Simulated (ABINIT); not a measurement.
Set up this calculation in ABINIT 10.8.3 (patched build), as the native input.

```yaml
Task: equation of state
Functional: AM05
Potentials_or_basis: JTH PAW PBE v2.0
Cutoff: 544 eV
k_mesh: 10 × 10 × 10
Occupations: fermi-dirac, width 0.05 eV
Spin: no spin polarisation
Fine-grid_cutoff: 1088.46 eV
Exchange_and_correlation_inside_the_PAW_spheres: full angular mesh (pawxcdev 0, this build's default; the released program takes 1)
```

The system is SiC (Moissanite 3C).

```xyz
2
Lattice="0.0000 2.1790 2.1790 2.1790 0.0000 2.1790 2.1790 2.1790 0.0000" Properties=species:S:1:pos:R:3 pbc="T T T"
Si    0.0000    0.0000    0.0000
C     3.2685    3.2685    3.2685
```

These files were run (other wordings do the same):

run.abi

```
# Datasets: one volume each
ndtset 7
getwfk -1
scalecart1 3*0.9795861087
scalecart2 3*0.9864848297
scalecart3 3*0.9932883884
scalecart4 3*1.0000000000
scalecart5 3*1.0066227096
scalecart6 3*1.0131594038
scalecart7 3*1.0196128224

# Pseudopotentials
pp_dirpath "./"
pseudos "Si.GGA_PBE-JTH.xml, C.GGA_PBE-JTH.xml"

# Structure
acell 3.0815713524 3.0815713524 3.0815713524 Angstrom
rprim
     0.0000000000     0.7071067812     0.7071067812
     0.7071067812     0.0000000000     0.7071067812
     0.7071067812     0.7071067812     0.0000000000
ntypat 2
znucl 14 6
natom 2
typat 1 2
xred
     0.0000000000     0.0000000000     0.0000000000
     0.7500000000     0.7500000000     0.7500000000

# Plane-wave basis
ecut 20.0
pawecutdg 40.0

# k points
kptopt 1
ngkpt 10 10 10
nshiftk 1
shiftk 0.0 0.0 0.0

# Exchange and correlation
ixc -120135

# Bands and occupations
nband 8
occopt 3
tsmear 0.00183747

# SCF cycle
nstep 100
tolvrs 1.0e-9

# Output
iomode 3
prtwf 1
prtden 0
prteig 0
prtebands 0
enunit 1
```

Potentials or basis: JTH PAW PBE v2.0.

The run is started by

```bash
$ abinit run.abi > log 2>&1
```

Results of the run:

```
Equilibrium volume                      : 10.30 Å³/atom
Bulk modulus                            : 221 GPa
Pressure derivative of the bulk modulus : 3.8
```

Caveat: pressures at fixed basis lie under the slope of the energies; the PAW data sets were made with another functional, which shifts forces and pressure a little.

Wall time 62 s on 1 thread of Arm Neoverse V1, on a shared host, peak memory 0.12 GiB.
